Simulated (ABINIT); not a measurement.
# BiBrO (P4/nmm) in ABINIT: equation of state

Aim: energy against volume of BiBrO in PBEsol, for its equilibrium volume and stiffness.

All numbers are computed with ABINIT 10.8.3 (patched build); they aren't measurements. Logs are shortened: lines on timing, memory, paths and dates and some standing lists are left out, and cuts for length are marked. The log counts tension as positive stress, the text compression.

## 1. The crystal as given

It takes space group P4/nmm (No. 129, tetragonal). Conventional cell: a = 3.916 Å, b = 3.916 Å, c = 8.077 Å, α = 90.00°, β = 90.00°, γ = 90.00°. Bi (site symmetry 4mm) is surrounded by 4 O at 2.32 Å. Br (site symmetry 4mm) is surrounded by 4 Bi at 3.18 Å and 4 O at 3.42 Å. O (site symmetry -4m2) is surrounded by 4 Bi at 2.32 Å.

## 2. Equation of state, PBEsol

Contents of run.abi:

```
ndtset 7
scalecart1 3*0.9795861087
scalecart2 3*0.9864848297
scalecart3 3*0.9932883884
scalecart4 3*1.0000000000
scalecart5 3*1.0066227096
scalecart6 3*1.0131594038
scalecart7 3*1.0196128224

pp_dirpath "./"
pseudos "Bi.upf, Br.upf, O.upf"

acell 7.400167504 7.400167504 15.2633179086
rprim
     1.0000000000     0.0000000000     0.0000000000
     0.0000000000     1.0000000000     0.0000000000
     0.0000000000     0.0000000000     1.0000000000
ntypat 3
znucl 83 35 8
natom 6
typat 1 1 2 2 3 3
xred
     0.5000000000     0.0000000000     0.8460000000
     0.0000000000     0.5000000000     0.1540000000
     0.5000000000     0.0000000000     0.3470000000
     0.0000000000     0.5000000000     0.6530000000
     0.5000000000     0.5000000000     0.0000000000
     0.0000000000     0.0000000000     0.0000000000

ecut 42.0

kptopt 1
ngkpt 7 7 4
nshiftk 1
shiftk 0.0 0.0 0.0

ixc -116133

nband 34
occopt 3
tsmear 0.05 eV

nstep 100
tolvrs 1.0e-10

iomode 3
prtwf 0
prtden 0
prteig 0
prtebands 0
```

Potentials or basis: PseudoDojo NC SR PBEsol v0.4.1 standard.

On the command line:

```sh
> mpirun --bind-to none -np 4 abinit run.abi > log 2>&1
```

run.abo:

```text
.Version 10.8.3 of ABINIT
 DATASET    1 : space group P4/n m m (#129); Bravais tP (primitive tetrag.)
================================================================================
 Values of the parameters that define the memory need for DATASET  1.
     intxc =       0    ionmov =       0      iscf =       7    lmnmax =       6
     lnmax =       6     mgfft =      90  mpssoang =       3    mqgrid =    4362
     natom =       6  nloc_mem =       1    nspden =       1   nspinor =       1
    nsppol =       1      nsym =      16    n1xccc =    2501    ntypat =       3
    occopt =       3   xclevel =       2
       mpw =       10237          nfft =      182250          nkpt =          30
================================================================================
================================================================================
[... 61 lines left out ...]
 DATASET    7 : space group P4/n m m (#129); Bravais tP (primitive tetrag.)
================================================================================
 Values of the parameters that define the memory need for DATASET  7.
     intxc =       0    ionmov =       0      iscf =       7    lmnmax =       6
     lnmax =       6     mgfft =      96  mpssoang =       3    mqgrid =    4541
     natom =       6  nloc_mem =       1    nspden =       1   nspinor =       1
    nsppol =       1      nsym =      16    n1xccc =    2501    ntypat =       3
    occopt =       3   xclevel =       2
       mpw =       11568          nfft =      221184          nkpt =          30
================================================================================
================================================================================

--------------------------------------------------------------------------------
------------- Echo of variables that govern the present computation ------------
--------------------------------------------------------------------------------
 -outvars: echo values of preprocessed input variables --------
            acell      7.4001675040E+00  7.4001675040E+00  1.5263317909E+01 Bohr
              amu      2.08980370E+02  7.99040000E+01  1.59994000E+01
             ecut      4.20000000E+01 Hartree
              ixc     -116133
           jdtset        1    2    3    4    5    6    7
         kptrlatt        7    0    0      0    7    0      0    0    4
          kptrlen1     5.07437090E+01
          kptrlen2     5.11010709E+01
          kptrlen3     5.14535032E+01
          kptrlen4     5.18011725E+01
          kptrlen5     5.21442367E+01
          kptrlen6     5.24828451E+01
          kptrlen7     5.28171397E+01
            natom           6
            nband          34
           ndtset           7
            ngfft1         45      45      90
            ngfft2         45      45      90
            ngfft3         45      45      90
            ngfft4         45      45      90
            ngfft5         45      45      90
            ngfft6         45      45      96
            ngfft7         48      48      96
             nkpt          30
            nstep         100
             nsym          16
           ntypat           3
           occopt           3
           prtden           0
        prtebands           0
           prteig           0
            prtwf           0
            rprim1     9.7958610870E-01  0.0000000000E+00  0.0000000000E+00
                       0.0000000000E+00  9.7958610870E-01  0.0000000000E+00
                       0.0000000000E+00  0.0000000000E+00  9.7958610870E-01
            rprim2     9.8648482970E-01  0.0000000000E+00  0.0000000000E+00
                       0.0000000000E+00  9.8648482970E-01  0.0000000000E+00
                       0.0000000000E+00  0.0000000000E+00  9.8648482970E-01
            rprim3     9.9328838840E-01  0.0000000000E+00  0.0000000000E+00
                       0.0000000000E+00  9.9328838840E-01  0.0000000000E+00
                       0.0000000000E+00  0.0000000000E+00  9.9328838840E-01
            rprim4     1.0000000000E+00  0.0000000000E+00  0.0000000000E+00
                       0.0000000000E+00  1.0000000000E+00  0.0000000000E+00
                       0.0000000000E+00  0.0000000000E+00  1.0000000000E+00
            rprim5     1.0066227096E+00  0.0000000000E+00  0.0000000000E+00
                       0.0000000000E+00  1.0066227096E+00  0.0000000000E+00
                       0.0000000000E+00  0.0000000000E+00  1.0066227096E+00
            rprim6     1.0131594038E+00  0.0000000000E+00  0.0000000000E+00
                       0.0000000000E+00  1.0131594038E+00  0.0000000000E+00
                       0.0000000000E+00  0.0000000000E+00  1.0131594038E+00
            rprim7     1.0196128224E+00  0.0000000000E+00  0.0000000000E+00
                       0.0000000000E+00  1.0196128224E+00  0.0000000000E+00
                       0.0000000000E+00  0.0000000000E+00  1.0196128224E+00
          spgroup         129
           tolvrs      1.00000000E-10
           tsmear      1.83746611E-03 Hartree
            typat      1  1  2  2  3  3
           xangst1     1.9180295995E+00  0.0000000000E+00  6.6936509774E+00
                       0.0000000000E+00  1.9180295995E+00  1.2184660172E+00
                       1.9180295995E+00  0.0000000000E+00  2.7455045971E+00
                       0.0000000000E+00  1.9180295995E+00  5.1666123975E+00
                       1.9180295995E+00  1.9180295995E+00  0.0000000000E+00
                       0.0000000000E+00  0.0000000000E+00  0.0000000000E+00
           xangst2     1.9315372952E+00  0.0000000000E+00  6.7407909176E+00
                       0.0000000000E+00  1.9315372952E+00  1.2270470465E+00
                       1.9315372952E+00  0.0000000000E+00  2.7648397735E+00
                       0.0000000000E+00  1.9315372952E+00  5.2029981905E+00
                       1.9315372952E+00  1.9315372952E+00  0.0000000000E+00
                       0.0000000000E+00  0.0000000000E+00  0.0000000000E+00
           xangst3     1.9448586632E+00  0.0000000000E+00  6.7872806003E+00
                       0.0000000000E+00  1.9448586632E+00  1.2355097074E+00
                       1.9448586632E+00  0.0000000000E+00  2.7839082368E+00
                       0.0000000000E+00  1.9448586632E+00  5.2388820709E+00
                       1.9448586632E+00  1.9448586632E+00  0.0000000000E+00
                       0.0000000000E+00  0.0000000000E+00  0.0000000000E+00
           xangst4     1.9579999987E+00  0.0000000000E+00  6.8331419954E+00
                       0.0000000000E+00  1.9579999987E+00  1.2438579992E+00
                       1.9579999987E+00  0.0000000000E+00  2.8027189981E+00
                       0.0000000000E+00  1.9579999987E+00  5.2742809964E+00
[... 44 lines left out ...]
            xcart5     3.7245883322E+00  0.0000000000E+00  1.2998284456E+01
                       0.0000000000E+00  3.7245883322E+00  2.3661179743E+00
                       3.7245883322E+00  0.0000000000E+00  5.3314476434E+00
                       0.0000000000E+00  3.7245883322E+00  1.0032954787E+01
                       3.7245883322E+00  3.7245883322E+00  0.0000000000E+00
                       0.0000000000E+00  0.0000000000E+00  0.0000000000E+00
            xcart6     3.7487746482E+00  0.0000000000E+00  1.3082691265E+01
                       0.0000000000E+00  3.7487746482E+00  2.3814828071E+00
                       3.7487746482E+00  0.0000000000E+00  5.3660684031E+00
                       0.0000000000E+00  3.7487746482E+00  1.0098105669E+01
                       3.7487746482E+00  3.7487746482E+00  0.0000000000E+00
                       0.0000000000E+00  0.0000000000E+00  0.0000000000E+00
            xcart7     3.7726528375E+00  0.0000000000E+00  1.3166022756E+01
                       0.0000000000E+00  3.7726528375E+00  2.3966518964E+00
                       3.7726528375E+00  0.0000000000E+00  5.4002481042E+00
                       0.0000000000E+00  3.7726528375E+00  1.0162426548E+01
                       3.7726528375E+00  3.7726528375E+00  0.0000000000E+00
                       0.0000000000E+00  0.0000000000E+00  0.0000000000E+00
             xred      5.0000000000E-01  0.0000000000E+00  8.4600000000E-01
                       0.0000000000E+00  5.0000000000E-01  1.5400000000E-01
                       5.0000000000E-01  0.0000000000E+00  3.4700000000E-01
                       0.0000000000E+00  5.0000000000E-01  6.5300000000E-01
                       5.0000000000E-01  5.0000000000E-01  0.0000000000E+00
                       0.0000000000E+00  0.0000000000E+00  0.0000000000E+00
            znucl       83.00000   35.00000    8.00000

================================================================================

 chkinp: Checking input parameters for consistency, jdtset=   1.

 chkinp: Checking input parameters for consistency, jdtset=   2.

 chkinp: Checking input parameters for consistency, jdtset=   3.

 chkinp: Checking input parameters for consistency, jdtset=   4.
[... 33 lines left out ...]
- pspini: atom type   2  psp file is ./Br.upf
12 -116133 2 -1 1098                          pspcod,pspxc,lmax,lloc,mmax
     nproj     2     2     2

- pspini: atom type   3  psp file is ./O.upf
12 -116133 2 -1 936                           pspcod,pspxc,lmax,lloc,mmax
     nproj     2     2     1

   6.72887108E+03                                ecore*ucvol(ha*bohr**3)
--------------------------------------------------------------------------------

================================================================================

--- !BeginCycle
iteration_state: {dtset: 1, }
solver: {iscf: 7, nstep: 100, nline: 4, wfoptalg: 0, }
tolerances: {tolvrs: 1.00E-10, }
...

     iter   Etot(hartree)      deltaE(h)  residm     vres2
 ETOT  1  -227.79818426157    -2.278E+02 1.257E-01 1.599E+03
 ETOT  2  -227.56932085591     2.289E-01 1.061E-02 7.059E+03
 ETOT  3  -228.31357342635    -7.443E-01 9.151E-03 4.617E+02
 ETOT  4  -228.34133359389    -2.776E-02 4.000E-03 5.635E+01
 ETOT  5  -228.34343475675    -2.101E-03 1.388E-03 9.361E+00
 ETOT  6  -228.34401361346    -5.789E-04 5.747E-04 2.513E-01
 ETOT  7  -228.34402404509    -1.043E-05 2.455E-04 4.529E-02
 ETOT  8  -228.34402541060    -1.366E-06 9.411E-05 1.561E-04
 ETOT  9  -228.34402541989    -9.287E-09 5.968E-05 1.086E-04
 ETOT 10  -228.34402542345    -3.561E-09 2.128E-05 2.871E-06
 ETOT 11  -228.34402542361    -1.605E-10 1.738E-05 5.261E-08
[... 1341 lines left out ...]
 Cartesian components of stress tensor (hartree/bohr^3)
  sigma(1 1)=  1.60247690E-04  sigma(3 2)=  0.00000000E+00
  sigma(2 2)=  1.60247690E-04  sigma(3 1)=  0.00000000E+00
  sigma(3 3)=  1.15603140E-04  sigma(2 1)=  0.00000000E+00

-Cartesian components of stress tensor (GPa)         [Pressure= -4.2768E+00 GPa]
- sigma(1 1)=  4.71464980E+00  sigma(3 2)=  0.00000000E+00
- sigma(2 2)=  4.71464980E+00  sigma(3 1)=  0.00000000E+00
- sigma(3 3)=  3.40116180E+00  sigma(2 1)=  0.00000000E+00

== END DATASET(S) ==============================================================
================================================================================

 -outvars: echo values of variables after computation  --------
            acell      7.4001675040E+00  7.4001675040E+00  1.5263317909E+01 Bohr
           etotal1    -2.2834402542E+02
           etotal2    -2.2834723707E+02
           etotal3    -2.2834915473E+02
           etotal4    -2.2834991410E+02
           etotal5    -2.2834963609E+02
           etotal6    -2.2834842897E+02
           etotal7    -2.2834639157E+02
            fcart1    -0.0000000000E+00 -0.0000000000E+00 -2.0535902127E-02
                      -0.0000000000E+00 -0.0000000000E+00  2.0535902127E-02
                      -0.0000000000E+00 -0.0000000000E+00  2.1748773146E-03
                      -0.0000000000E+00 -0.0000000000E+00 -2.1748773146E-03
                      -0.0000000000E+00 -0.0000000000E+00 -0.0000000000E+00
                      -0.0000000000E+00 -0.0000000000E+00 -0.0000000000E+00
            fcart2    -0.0000000000E+00 -0.0000000000E+00 -1.4881292024E-02
                      -0.0000000000E+00 -0.0000000000E+00  1.4881292024E-02
                      -0.0000000000E+00 -0.0000000000E+00  4.7046268820E-04
                      -0.0000000000E+00 -0.0000000000E+00 -4.7046268820E-04
                      -0.0000000000E+00 -0.0000000000E+00 -0.0000000000E+00
                      -0.0000000000E+00 -0.0000000000E+00 -0.0000000000E+00
            fcart3    -0.0000000000E+00 -0.0000000000E+00 -9.6538060102E-03
                      -0.0000000000E+00 -0.0000000000E+00  9.6538060102E-03
                      -0.0000000000E+00 -0.0000000000E+00 -1.0961757030E-03
[... 86 lines left out ...]
           xangst5     1.9709672641E+00  0.0000000000E+00  6.8783959105E+00
                       0.0000000000E+00  1.9709672641E+00  1.2520957095E+00
                       1.9709672641E+00  0.0000000000E+00  2.8212805921E+00
                       0.0000000000E+00  1.9709672641E+00  5.3092110278E+00
                       1.9709672641E+00  1.9709672641E+00  0.0000000000E+00
                       0.0000000000E+00  0.0000000000E+00  0.0000000000E+00
           xangst6     1.9837661113E+00  0.0000000000E+00  6.9230620701E+00
                       0.0000000000E+00  1.9837661113E+00  1.2602264288E+00
                       1.9837661113E+00  0.0000000000E+00  2.8396011091E+00
                       0.0000000000E+00  1.9837661113E+00  5.3436873898E+00
                       1.9837661113E+00  1.9837661113E+00  0.0000000000E+00
                       0.0000000000E+00  0.0000000000E+00  0.0000000000E+00
           xangst7     1.9964019049E+00  0.0000000000E+00  6.9671591958E+00
                       0.0000000000E+00  1.9964019049E+00  1.2682535652E+00
                       1.9964019049E+00  0.0000000000E+00  2.8576882280E+00
                       0.0000000000E+00  1.9964019049E+00  5.3777245329E+00
                       1.9964019049E+00  1.9964019049E+00  0.0000000000E+00
                       0.0000000000E+00  0.0000000000E+00  0.0000000000E+00
             xred      5.0000000000E-01  0.0000000000E+00  8.4600000000E-01
                       0.0000000000E+00  5.0000000000E-01  1.5400000000E-01
                       5.0000000000E-01  0.0000000000E+00  3.4700000000E-01
                       0.0000000000E+00  5.0000000000E-01  6.5300000000E-01
                       5.0000000000E-01  5.0000000000E-01  0.0000000000E+00
                       0.0000000000E+00  0.0000000000E+00  0.0000000000E+00
 Calculation completed.
```

Wall time 16 min (4 MPI ranks of Arm Neoverse V2, shared host); peak memory 0.84 GiB.

Results:

```yaml
Equilibrium_volume: 20.73 Å³/atom
Bulk_modulus_at_fixed_shape_and_positions: 89 GPa
Pressure_derivative_of_the_bulk_modulus: 4.5
```

Energy against volume, from the lowest point:
| volume (Å³/atom) | energy (meV/atom) |
| --- | --- |
| 19.405 | 26.71 |
| 19.818 | 12.14 |
| 20.231 | 3.44 |
| 20.644 | 0.00 |
| 21.056 | 1.26 |
| 21.469 | 6.74 |
| 21.882 | 15.98 |

Caveat: pressures at fixed basis lie under the slope of the energies; the cell was scaled at fixed shape and fractional positions, which overstates the stiffness of a crystal with free parameters, most of all of layers and chains.
